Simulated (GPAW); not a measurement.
# CaF2 (Fluorite) (Fm-3m) in GPAW: a series of runs, part 3 of 3

GPAW 26.7.0.

## 6. Band structure, PBEsol

File run.py:

```python
from ase import Atoms
from ase.dft.bandgap import bandgap
from ase.io import write
from ase.units import GPa
from gpaw import GPAW, PW, setup_paths

setup_paths.insert(0, '.')

atoms = Atoms(['Ca', 'F', 'F'],
              cell=[[0.0, 2.731, 2.731],
                    [2.731, 0.0, 2.731],
                    [2.731, 2.731, 0.0]],
              scaled_positions=[[0.0, 0.0, 0.0],
                                [0.75, 0.75, 0.75],
                                [0.25, 0.25, 0.25]],
              pbc=True)

calc = GPAW(mode=PW(800),
            xc='PBEsol',
            kpts={'size': (7, 7, 7), 'gamma': True},
            occupations={'name': 'fermi-dirac', 'width': 0.05},
            nbands=22,
            convergence={'density': 1e-05, 'energy': 1e-05},
            maxiter=150,
            txt='gpaw.txt')
atoms.calc = calc
energy = atoms.get_potential_energy()
forces = atoms.get_forces()
stress = atoms.get_stress()
calc.write('gs.gpw')
write('result.traj', atoms)
print(f'Energy: {energy:.6f} eV')
print('Forces (eV/A):')
print(forces.round(4))
print('Stress (GPa):', (stress / GPa).round(3))
print('Fermi level:', round(calc.get_fermi_level(), 4), 'eV')
print(f'Gap: {bandgap(calc)[0]:.4f} eV, direct: {bandgap(calc, direct=True)[0]:.4f} eV')

path = atoms.cell.bandpath('GXWKGLUWLK,UX', npoints=100, eps=1e-4)
bs_calc = calc.fixed_density(kpts=path, symmetry='off', nbands=34,
                             convergence={'bands': 'CBM+6.0', 'eigenstates': 1e-6}, txt='bands.txt')
bs = bs_calc.band_structure()
bs.write('bs.json')
print(f'Gap on the path: {bandgap(bs_calc)[0]:.4f} eV')
```

Potentials or basis: PAW data sets generated in the run's folder for this functional, pw.

On the command line:

```console
> gpaw-setup -f PBEsol Ca F
> OMP_NUM_THREADS=1 python run.py
```

gpaw.txt:

```text
__  _  _
 | _ |_)|_||  |
 |__||  | ||/\| - 26.7.0

Input parameters:
  mode=PW(ecut=800.0),
  convergence={'density': 1e-05, 'energy': 1e-05},
  kpts=MonkhorstPack(size=(7, 7, 7), gamma=True),
  maxiter=150,
  nbands=22,
  occupations=Occupations(name='fermi-dirac', width=0.05),
  xc=XC(name='PBEsol')

Diagonalizing LCAO Hamiltonian
Converting LCAO to pw mode

                    F

           F

       Ca

Atoms  # Å, Bohr magnetons
|   | symbol |        x |        y |        z |    initial magnetic moments |
|---|--------|----------|----------|----------|-----------------------------|
| 0 |     Ca | 0.000000 | 0.000000 | 0.000000 | ( 0.0000,  0.0000,  0.0000) |
| 1 |      F | 4.096500 | 4.096500 | 4.096500 | ( 0.0000,  0.0000,  0.0000) |
| 2 |      F | 1.365500 | 1.365500 | 1.365500 | ( 0.0000,  0.0000,  0.0000) |

Unit cell  # Å
| periodic |        x |        y |        z |  lengths |    angles |
|----------|----------|----------|----------|----------|-----------|
|      yes | 0.000000 | 2.731000 | 2.731000 | 3.862217 | 60.000000 |
|      yes | 2.731000 | 0.000000 | 2.731000 | 3.862217 | 60.000000 |
|      yes | 2.731000 | 2.731000 | 0.000000 | 3.862217 | 60.000000 |

Number of symmetries: 48
Symmetry operations  # r_c * U_cc + t_c -> r_c
|    | kind |            matrix            |
|----|------|------------------------------|
|  0 |  σ   |  1, 0, 0,  1, 0,-1,  1,-1, 0 |
|  1 |  C2  |  1, 0, 0,  1,-1, 0,  1, 0,-1 |
|  2 |  E   |  1, 0, 0,  0, 1, 0,  0, 0, 1 |
|  3 |  σ   |  1, 0, 0,  0, 0, 1,  0, 1, 0 |
|  4 |  C4  |  1, 0,-1,  1, 0, 0,  1,-1, 0 |
|  5 |  S6  |  1, 0,-1,  1,-1, 0,  1, 0, 0 |
|  6 |  σ   |  1, 0,-1,  0, 1,-1,  0, 0,-1 |
|  7 |  C3  |  1, 0,-1,  0, 0,-1,  0, 1,-1 |
|  8 |  S6  |  1,-1, 0,  1, 0, 0,  1, 0,-1 |
|  9 |  C4  |  1,-1, 0,  1, 0,-1,  1, 0, 0 |
| 10 |  C3  |  1,-1, 0,  0,-1, 1,  0,-1, 0 |
| 11 |  σ   |  1,-1, 0,  0,-1, 0,  0,-1, 1 |
| 12 |  σ   |  0, 1, 0,  1, 0, 0,  0, 0, 1 |
| 13 |  C4  |  0, 1, 0,  0, 1,-1, -1, 1, 0 |
| 14 |  C3  |  0, 1, 0,  0, 0, 1,  1, 0, 0 |
| 15 |  S6  |  0, 1, 0, -1, 1, 0,  0, 1,-1 |
| 16 |  C2  |  0, 1,-1,  1, 0,-1,  0, 0,-1 |
| 17 |  σ   |  0, 1,-1,  0, 1, 0, -1, 1, 0 |
| 18 |  S4  |  0, 1,-1,  0, 0,-1,  1, 0,-1 |
| 19 |  C4  |  0, 1,-1, -1, 1, 0,  0, 1, 0 |
| 20 |  C3  |  0, 0, 1,  1, 0, 0,  0, 1, 0 |
| 21 |  σ   |  0, 0, 1,  0, 1, 0,  1, 0, 0 |
| 22 |  S6  |  0, 0, 1,  0,-1, 1, -1, 0, 1 |
| 23 |  C4  |  0, 0, 1, -1, 0, 1,  0,-1, 1 |
| 24 |  S4  |  0, 0,-1,  1, 0,-1,  0, 1,-1 |
| 25 |  C3  |  0, 0,-1,  0, 1,-1,  1, 0,-1 |
| 26 |  C2  |  0, 0,-1,  0,-1, 0, -1, 0, 0 |
| 27 |  S6  |  0, 0,-1, -1, 0, 0,  0,-1, 0 |
| 28 |  S4  |  0,-1, 1,  1,-1, 0,  0,-1, 0 |
| 29 |  C4  |  0,-1, 1,  0, 0, 1, -1, 0, 1 |
| 30 |  C2  |  0,-1, 1,  0,-1, 0,  1,-1, 0 |
| 31 |  σ   |  0,-1, 1, -1, 0, 1,  0, 0, 1 |
| 32 |  C3  |  0,-1, 0,  1,-1, 0,  0,-1, 1 |
| 33 |  S6  |  0,-1, 0,  0, 0,-1, -1, 0, 0 |
| 34 |  S4  |  0,-1, 0,  0,-1, 1,  1,-1, 0 |
| 35 |  C2  |  0,-1, 0, -1, 0, 0,  0, 0,-1 |
| 36 |  C2  | -1, 1, 0,  0, 1, 0,  0, 1,-1 |
| 37 |  S6  | -1, 1, 0,  0, 1,-1,  0, 1, 0 |
| 38 |  S4  | -1, 1, 0, -1, 0, 1, -1, 0, 0 |
| 39 |  C3  | -1, 1, 0, -1, 0, 0, -1, 0, 1 |
| 40 |  S6  | -1, 0, 1,  0, 0, 1,  0,-1, 1 |
| 41 |  C2  | -1, 0, 1,  0,-1, 1,  0, 0, 1 |
| 42 |  C3  | -1, 0, 1, -1, 1, 0, -1, 0, 0 |
| 43 |  S4  | -1, 0, 1, -1, 0, 0, -1, 1, 0 |
| 44 |  C2  | -1, 0, 0,  0, 0,-1,  0,-1, 0 |
| 45 |  i   | -1, 0, 0,  0,-1, 0,  0, 0,-1 |
| 46 |  σ   | -1, 0, 0, -1, 1, 0, -1, 0, 1 |
| 47 |  C2  | -1, 0, 0, -1, 0, 1, -1, 1, 0 |

BZ-sampling:
  Number of BZ points: 343
  Number of IBZ points: 20

  Monkhorst-Pack size: [7, 7, 7]
  Monkhorst-Pack shift: [0, 0, 0]

K-points  # in reciprocal-cell coordinates
|     |                                coordinates |     weight |
|-----|--------------------------------------------|------------|
|   0 | (  0.00000000,   0.00000000,   0.00000000) | 0.00291545 |
|   1 | (  0.14285714,   0.14285714,   0.00000000) | 0.01749271 |
|   2 | (  0.14285714,   0.14285714,   0.14285714) | 0.02332362 |
|   3 | (  0.28571429,   0.14285714,   0.14285714) | 0.03498542 |
|   4 | (  0.28571429,   0.28571429,   0.00000000) | 0.01749271 |
|   5 | (  0.28571429,   0.28571429,   0.14285714) | 0.06997085 |
|   6 | (  0.28571429,   0.28571429,   0.28571429) | 0.02332362 |
|   7 | (  0.42857143,  -0.28571429,  -0.28571429) | 0.03498542 |
|   8 | (  0.42857143,   0.28571429,  -0.42857143) | 0.13994169 |
|   9 | (  0.42857143,   0.28571429,  -0.28571429) | 0.06997085 |
| ... |                                            |            |
|  19 | (  0.42857143,   0.42857143,   0.42857143) | 0.02332362 |

Plane wave coefficients: 2106
Cutoff: 800.0 eV

Spin-components: 1 (collinear spins)
Bands:           22
Projectors:      15
Spin-degeneracy: 2
Datatype:        complex128

Parallelization:
  kpt:    1
  domain: 1
  band:   1

Density:
  Valence electrons: 24.0
  Components: 1
  Grid points: [27 27 27]
  Charge: 0.0  # |e|

Potential:
  Grid points: [27 27 27]

species:
  Ca:
    name:    Calcium
    Z:       20.0
    valence: 10
    core:    10
    charge:  0.0  # [|e|]
    compensation charges:
      type: gauss
      rc: 0.37  # [Å]
      lmax: 2
    cutoffs:
      filter: 2.10  # [Å]
      core: 1.17  # [Å]
    projectors
    | kind |    occ | energy [eV] | rcut [Å] |
    |------|--------|-------------|----------|
    |   3s |  2.000 |     -46.952 |    1.175 |
    |   4s |  2.000 |      -3.764 |    1.175 |
    |   3p |  6.000 |     -27.950 |    1.154 |
    |    p |        |      -0.738 |    1.154 |
    |    d |        |       0.000 |    0.937 |

    Using partial waves for Ca as LCAO basis

  F:
    name:    Fluorine
    Z:       9.0
    valence: 7
    core:    2
    charge:  0.0  # [|e|]
    compensation charges:
      type: gauss
      rc: 0.20  # [Å]
      lmax: 2
    cutoffs:
      filter: 1.14  # [Å]
      core: 0.74  # [Å]
    projectors
    | kind |    occ | energy [eV] | rcut [Å] |
    |------|--------|-------------|----------|
    |   2s |  2.000 |     -29.719 |    0.635 |
    |   2p |  5.000 |     -11.050 |    0.635 |
    |    s |        |      -2.507 |    0.635 |
    |    p |        |      16.162 |    0.635 |
    |    d |        |       0.000 |    0.635 |

    Using partial waves for F as LCAO basis

Reference energy: -23899.578869  # eV

eigensolver:
  PPCG
  Converge bands: occupied
  niter=2

density mixing:
  MSR1-Mixer
  Pratt-step length: 0.05
  Maximum mixing coefficient: 0.75
  Old densities: 10
  SVD Regularization: 0.005
  Good broyden scale: 1.0
  Trust region scale: 1.0
  Backstep threshold: 4.0
  History deletion threshold: 6.0
  Fourier metric: weight=20.0, sigma=0.015

occupation numbers:
  Fermi-Dirac:
    width: 0.0500  # eV

poisson solver:
  ecut: 6400.0  # eV

xc functional:
  name: PBEsol with 2 nearest neighbor stencil

convergence criteria:
- Maximum integral of absolute [dens]ity change: 1e-05 electrons / valence electron
- Maximum [total energy] change in last 3 cyles: 1e-05 eV / valence electron
- Maximum integral of absolute [eigenst]ate change: 4e-08 eV^2 / valence electron
maximum number of iterations: 150

SCF iterations
|iter     | |      energy | eigst |  dens |
|---------|-|-------------|-------|-------|
|iter:   1| |  -18.615744 | -0.05 |       |
|iter:   2| |  -18.426388 | -2.15 | -1.15 |
|iter:   3| |  -17.888533 | -0.77 | -1.19 |
|iter:   4| |  -17.896523 | -2.75 | -1.62 |
|iter:   5| |  -17.908665 | -3.43 | -1.93 |
|iter:   6| |  -17.908834 | -5.20 | -3.07 |
|iter:   7| |  -17.908875c| -5.82 | -3.42 |
|iter:   8| |  -17.908876c| -8.08c| -4.42 |
|iter:   9| |  -17.908876c| -7.89c| -4.95 |
|iter:  10| |  -17.908876c| -8.64c| -5.56c|

Converged in 10 steps
Energy contributions relative to reference atoms: (reference = -23899.578869)

Energy contributions:
  Kinetic:          18.178885
  Coulomb:         -16.853139
  Zero:             -0.463494
  External:          0.000000
  Xc:              -18.771127
  Entropy:          -0.000000
  Spinorbit:         0.000000
  ----------------------------
  Free energy:     -17.908876
  Extrapolated:    -17.908876

dipole moment: (-18.079052, -18.079052, -18.079052)  # |e|*Ang

Fermi level: 3.169
Eigenvalues  # (at kpt = [0.000, 0.000, 0.000])
| band index |      eig [eV] | occ [0-2] |
|------------|---------------|-----------|
|          0 |       -34.962 |     2.000 |
|        ... |               |           |
|          4 |       -16.015 |     2.000 |
|          5 |       -16.015 |     2.000 |
|          6 |        -1.274 |     2.000 |
|          7 |        -1.274 |     2.000 |
|          8 |        -1.274 |     2.000 |
|          9 |         0.597 |     2.000 |
[... 8 lines left out ...]
|         18 |        17.585 |     0.000 |
|         19 |        17.585 |     0.000 |
|        ... |               |           |
|         21 |        23.426 |     0.000 |

Gap: 7.125 eV
Transition (v -> c):
  (s=0, k=15, n=11, [0.43, 0.43, -0.14]) -> (s=0, k=0, n=12, [0.00, 0.00, 0.00])
Direct/indirect transitions are different
Direct gap: 7.352 eV
Transition at: (s=0, k=0, n=11, [0.00, 0.00, 0.00])

Forces  # eV/Ang
|        x |        y |        z |
|----------|----------|----------|
|  0.00000 | -0.00000 | -0.00000 |  # Ca   0
| -0.00000 |  0.00000 | -0.00000 |  # F    1
| -0.00000 |  0.00000 | -0.00000 |  # F    2

Stress tensor  # eV/Ang^3
|        x |         y |         z |
|----------|-----------|-----------|
| 0.018532 |  0.000000 |  0.000000 |
| 0.000000 |  0.018532 | -0.000000 |
| 0.000000 | -0.000000 |  0.018532 |

# Writing to gs.gpw (mode='')
```

What came out:

```
Free energy             : -17.9089 eV
Pressure                : -3.0 GPa
Band gap on the k mesh  : 7.12 eV, indirect (least direct gap 7.35 eV)
Band gap along the path : 7.09 eV, indirect (least direct gap 7.35 eV)
```

Levels at the corners of the path, in eV from the valence-band top:
| point | band 8 | band 9 | band 10 | band 11 | band 12 | band 13 | band 14 | band 15 | band 16 | band 17 |
| --- | --- | --- | --- | --- | --- | --- | --- | --- | --- | --- |
| Γ | -2.13 | -2.13 | -0.26 | -0.26 | -0.26 | 7.09 | 9.10 | 9.10 | 11.16 | 11.16 |
| X | -1.68 | -1.68 | -0.36 | -0.36 | 0.00 | 8.02 | 9.44 | 10.02 | 10.79 | 10.79 |
| W | -2.17 | -1.06 | -1.06 | -0.28 | -0.09 | 8.35 | 9.69 | 9.85 | 9.85 | 10.81 |
| K | -1.76 | -1.53 | -0.64 | -0.44 | -0.10 | 8.28 | 9.63 | 9.75 | 10.25 | 10.80 |
| Γ | -2.13 | -2.13 | -0.26 | -0.26 | -0.26 | 7.09 | 9.10 | 9.10 | 11.16 | 11.16 |
| L | -1.52 | -1.31 | -1.26 | -0.85 | -0.85 | 9.32 | 9.32 | 9.67 | 10.53 | 10.89 |
| U | -1.76 | -1.53 | -0.64 | -0.44 | -0.10 | 8.28 | 9.63 | 9.75 | 10.25 | 10.80 |
| W | -2.17 | -1.06 | -1.06 | -0.28 | -0.09 | 8.35 | 9.69 | 9.85 | 9.85 | 10.81 |
| L | -1.52 | -1.31 | -1.26 | -0.85 | -0.85 | 9.32 | 9.32 | 9.67 | 10.53 | 10.89 |
| K | -1.76 | -1.53 | -0.64 | -0.44 | -0.10 | 8.28 | 9.63 | 9.75 | 10.25 | 10.80 |
| U | -1.76 | -1.53 | -0.64 | -0.44 | -0.10 | 8.28 | 9.63 | 9.75 | 10.25 | 10.80 |
| X | -1.68 | -1.68 | -0.36 | -0.36 | 0.00 | 8.02 | 9.44 | 10.02 | 10.79 | 10.79 |

A hybrid or GW would open this gap; PBEsol tends to underestimate it.

## 7. The runs side by side

```csv
task,level,potentials or basis,band path,band points,gap on the mesh (eV),pressure (GPa)
band structure,r2SCAN,"GPAW PAW data sets (gpaw-data 1.2.1), pw","GXWKGLUWLK,UX",80,7.98,-2.4
equation of state,MS2,"GPAW PAW data sets (gpaw-data 1.2.1), pw",-,-,-,-
equation of state,vdW-DF2,"GPAW PAW data sets (gpaw-data 1.2.1), pw",-,-,-,-
equation of state,LDA,"PAW data sets generated in the run's folder for this functional, pw",-,-,-,-
band structure,PBEsol,"PAW data sets generated in the run's folder for this functional, pw","GXWKGLUWLK,UX",100,7.12,-3.0
```

Alike in all rows: no spin polarisation; cell as given; k mesh 7 × 7 × 7; cutoff (eV) 800; smearing fermi-dirac 0.05 eV.

Caveats: the PAW data sets were made with another functional, which shifts forces and pressure a little (some runs).

Absolute energies hang on the potentials; compare differences alone.
